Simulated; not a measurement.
Na2Te (Fm-3m), a film clamped to a substrate

Theory: DFT r2SCAN, scalar-relativistic, plane waves, PAW. The runs took a 500 eV cutoff, a Γ-centred 6×6×6 mesh and Gaussian smearing (0.05 eV). No spin polarisation. Energies are free energies at this smearing, counted from the undisturbed cell; pressure is positive in compression.

Reference structure (as given, not relaxed at this level; it stands at -0.3 GPa, and it needn't be the usual structure):

```xyz
3
Lattice="0.0000 3.6570 3.6570 3.6570 0.0000 3.6570 3.6570 3.6570 0.0000" Properties=species:S:1:pos:R:3 pbc="T T T"
Na    1.8285    1.8285    1.8285
Na    5.4855    5.4855    5.4855
Te    0.0000    0.0000    0.0000
```

The cell (3 atoms, V0 = 97.81 Å³) is strained by p along both x and y and by q along z, fractional coordinates fixed. τp = (1/V0) ∂E/∂p = (σxx + σyy)(1 + p)(1 + q) and τq = (1/V0) ∂E/∂q = σzz(1 + p)², with tension positive.

```
     p q  ΔE (meV/atom)  τp (GPa)  τq (GPa)
 0.000   0.000           0.00      0.58      0.29
-0.015   0.000           0.43     -0.89     -0.10
 0.015   0.000           3.84      1.92      0.63
 0.000  -0.015          -0.09      0.20     -0.24
 0.000   0.015           1.66      0.93      0.80
```

**Question.** Get the second derivatives of the energy density.

**Answer.** Central differences give A = ∂τp/∂p = 93 GPa (C11 + C22 + 2 C12), C = ∂τq/∂q = 34 GPa (C33) and the cross term B = ∂τq/∂p = 24.4 GPa (C13 + C23); ∂τp/∂q = 24.3 GPa must equal B, and any difference shows higher-order terms. The ions are clamped. In a cubic crystal C11 = C = 34, C12 = B/2 = 12.2 GPa and A should be 2(C11 + C12) = 93 GPa; the bulk modulus is (C11 + 2 C12)/3 = 19.6 GPa.

**Question.** A film of this crystal grows with z along the normal on a substrate that imposes p. How does its thickness respond, and what does the misfit cost?

**Answer.** Count p and q from the stress-free cell. A free surface needs τq = 0, so q = −(B/C) p = -0.71 p. The energy density left is (A − B²/C) p²/2 = M p², with the biaxial modulus M = 38 GPa; a misfit of 1 % costs 0.77 meV/atom, against 0.95 meV/atom if the thickness were held.

At p = -0.030 the energies along q are 12.6 (q = -0.030), 8.1 (q = -0.015), 5.6 (q = 0.000), 4.8 (q = 0.015), 5.7 (q = 0.030) meV/atom.

**Question.** Does the linear rule hold at this misfit?

**Answer.** A parabola through the lowest point and its neighbours has its minimum at q = 0.014, 4.8 meV/atom. With the stress left in the starting cell, τp0 and τq0, linear elasticity gives q = −(τq0 + Bp)/C = 0.013 and E = V0(τp0 p + τq0 q + Ap²/2 + Bpq + Cq²/2)/N = 4.4 meV/atom. The two agree within a tenth in energy.

Run times: 25 of the runs behind this (r2SCAN single point; inputs of 3 atoms) took 4.4 to 8.7 s of wall time each (median 6.1 s), on one thread of Arm Neoverse V2 or virtual AMD Turin (Zen 5). Launch command: `dft run input.yaml --threads 1 --pin off --max-ram 2560MiB --backend cpu --events-out ev --progress --plain --runs-dir out`. The hosts were shared, so the times are rough. The program was a development build.
